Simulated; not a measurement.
Crystal: BaMn2P2.

```xyz
5
Lattice="-2.0185 2.0185 6.5305 2.0185 -2.0185 6.5305 2.0185 2.0185 -6.5305" Properties=species:S:1:pos:R:3 pbc="T T T"
Ba    0.0000    0.0000    0.0000
Mn    2.0185    0.0000    3.2652
Mn    0.0000    2.0185    3.2652
P     0.0000    0.0000    8.3982
P     0.0000    0.0000    4.6628
```

Base run:

| Property | Result |
| --- | --- |
| Program | unnamed code |
| Functional | PBEsol |
| Potentials or basis | built-in PAW |
| Cutoff | 420 eV (not typed: the program's choice for these potentials) |
| k mesh | 7 × 7 × 7 |
| Occupations | fermi-dirac, width 0.05 eV |
| Spin | non-collinear spin, ferromagnetic start, spin-orbit coupling |
| Starting moments | [[0.0, 0.0, 0.0], [2.309, 2.309, 2.309], [2.309, 2.309, 2.309], [0.0, 0.0, 0.0], [0.0, 0.0, 0.0]] μB |

Its results: band gap on the k mesh none (metal or under the smearing width); pressure -14.4 GPa; net moment 4.25 μB per cell; largest force 1.673 eV/Å.

Question: The run is repeated on the same cell with these changes: functional from PBEsol to LDA. What comes out?

Answer: Band gap on the k mesh none (metal or under the smearing width); pressure -17.4 GPa; net moment 3.95 μB per cell; largest force 2.035 eV/Å.

LDA binds more tightly than PBEsol, so the same cell stands under less pressure.

Caveats: only a ferromagnetic start was run, and an antiferromagnetic order may lie lower in energy; the PAW data sets come from PBE, with cores solved anew for the run's functional, which leaves a small shift of forces and pressure; forces of over 1 eV/Å show positions far from the minimum, so gaps and moduli don't describe the material at rest; the thresholds are loose for stress; so large a pressure means that the cell lies far from this level's equilibrium, or that cutoff or potentials fall short (some runs).

Wall times with 5 atoms in the input: PBEsol band structure with spin-orbit coupling, 15 min; LDA band structure with spin-orbit coupling, 20 min. They ran on 2 threads of Intel Xeon at 2.5 GHz (Skylake/Cascade Lake). Launch command: `dft run input.yaml --threads 2 --pin off --max-ram 5632MiB --backend cpu --events-out ev --progress --plain --runs-dir out`. The times give a sense of scale, and aren't a controlled comparison. The hosts were shared, and the program was a development build.
